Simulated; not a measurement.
## YbInCu4, one cell by several methods

```
CELL_PARAMETERS angstrom
0.00000 3.57875 3.57875
3.57875 0.00000 3.57875
3.57875 3.57875 0.00000
ATOMIC_POSITIONS crystal
Yb 0.75000 0.75000 0.75000
In 0.00000 0.00000 0.00000
Cu 0.37460 0.87620 0.37460
Cu 0.37460 0.37460 0.87620
Cu 0.37460 0.37460 0.37460
Cu 0.87620 0.37460 0.37460
```

Atom numbers follow the list: Yb1, In2, Cu3, Cu4, Cu5, Cu6.

The cell is COD entry 1527667, as deposited and not checked against the literature; nothing was relaxed.

Semilocal functionals without a Hubbard term describe localised f shells poorly; where the shell is localised, the real material differs.

No spin–orbit coupling, which matters for the heavy atoms here.

Levels of theory: DFT, PBE, PAW with the program's default frozen-core files, scalar-relativistic; DFT, PBE, all-electron LAPW, scalar-relativistic.

For PAW: a Γ-centred 7×7×7 k mesh, Fermi–Dirac smearing of 0.05 eV, cutoff 420 eV, no spin polarisation. LAPW targets a basis error of 1 meV/atom. The runs share mesh, smearing and spin set-up. Plane-wave (PAW) pressures include the program's estimate of the Pulay term.

Stress and pressure are positive in compression.

Levels count from the Fermi level.

PAW results:

```json
{"quantity": "pressure (GPa)", "PAW": "4.01"}
{"quantity": "highest filled level at U (eV)", "PAW": "-0.241"}
{"quantity": "lowest empty level at U (eV)", "PAW": "1.713"}
{"quantity": "highest filled level at X (eV)", "PAW": "-0.163"}
{"quantity": "lowest empty level at X (eV)", "PAW": "3.007"}
{"quantity": "highest filled level at K (eV)", "PAW": "-0.241"}
{"quantity": "lowest empty level at K (eV)", "PAW": "1.713"}
```

Problem. What does full-potential LAPW give for the same quantities?

Solution. 
| quantity | LAPW |
| --- | --- |
| pressure (GPa) | 4.01 |
| highest filled level at U (eV) | -0.241 |
| lowest empty level at U (eV) | 1.713 |
| highest filled level at X (eV) | -0.162 |
| lowest empty level at X (eV) | 3.007 |
| highest filled level at K (eV) | -0.241 |
| lowest empty level at K (eV) | 1.713 |

Of two timed runs behind this (inputs of 6 atoms), the shorter needed 23 s of wall time and the longer 2.9 min, on 2 threads (processor not recorded). The program was a development build.
